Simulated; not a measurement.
# Size and volume across substitutions in Si

The calculation used DFT LDA, scalar-relativistic, plane waves, PAW. (420 eV cutoff, 12×12×6 k-mesh, Gaussian smearing of 0.02 eV, no spin polarisation)

Reference structure (relaxed):

```yaml
crystal:
  lattice:
    - [3.80198, 0.00000, 0.00000]
    - [-1.90099, 3.29261, 0.00000]
    - [0.00000, 0.00000, 6.28912]
  atoms:
    - { symbol: Si, position: [0.33333, 0.66667, 0.06303] }
    - { symbol: Si, position: [0.66667, 0.33333, 0.56303] }
    - { symbol: Si, position: [0.33333, 0.66667, 0.43697] }
    - { symbol: Si, position: [0.66667, 0.33333, 0.93697] }
```

The Si site (4 of 4 atoms in the primitive cell) was filled with other elements, and cell and atoms were relaxed; all kept the space group, which the relaxation cannot lower (axis ratios that it leaves free still change). L is the cube root of the primitive cell's volume, r the tabulated covalent radius (Cordero; sp³ for C, low spin for Mn, Fe and Co). The settings named are the parent's; mesh and smearing follow each cell.

Spin-orbit coupling is left out, which matters for the bands and energies of heavy elements.

```
element r (Å) V (Å³/atom) L (Å) gap (eV)
      C   0.76         5.52  2.806      3.03
     Si   1.11        19.68  4.286      0.27
     Pb   1.46        39.71  5.415     metal
```

Gaps are Kohn–Sham gaps over the whole zone.

Q: Estimate the volume per atom with Ge (r = 1.20 Å) from a straight line of L against r. How good is the estimate?

A: Least squares gives L = 0.031 + 3.728 r (Å), with an rms miss of 0.083 Å, so L = 4.505 Å and V = L³/4 = 22.85 Å³/atom. The calculation gives 22.16 Å³/atom: the estimate is off by +3.1 % (0.046 Å in L), no more than the line's rms miss. One radius scale serves well here. Ge shares its group with C, Si, Pb, so it has as many valence electrons, though the shells beneath differ.

Q: And its gap?

A: Ge is a metal.

Timing: 6 of the runs behind this (inputs of 4 atoms) took 2.5 s to 2.1 min of wall time each (median 34 s), on one thread of various AMD EPYC, Arm Neoverse and Intel Xeon processors. Launch command of the longest: `dft run input.yaml --threads 1 --pin off --max-ram 2560MiB --backend cpu --events-out ev --progress --plain --runs-dir out`. The hosts were shared with other jobs. The program was a development build.
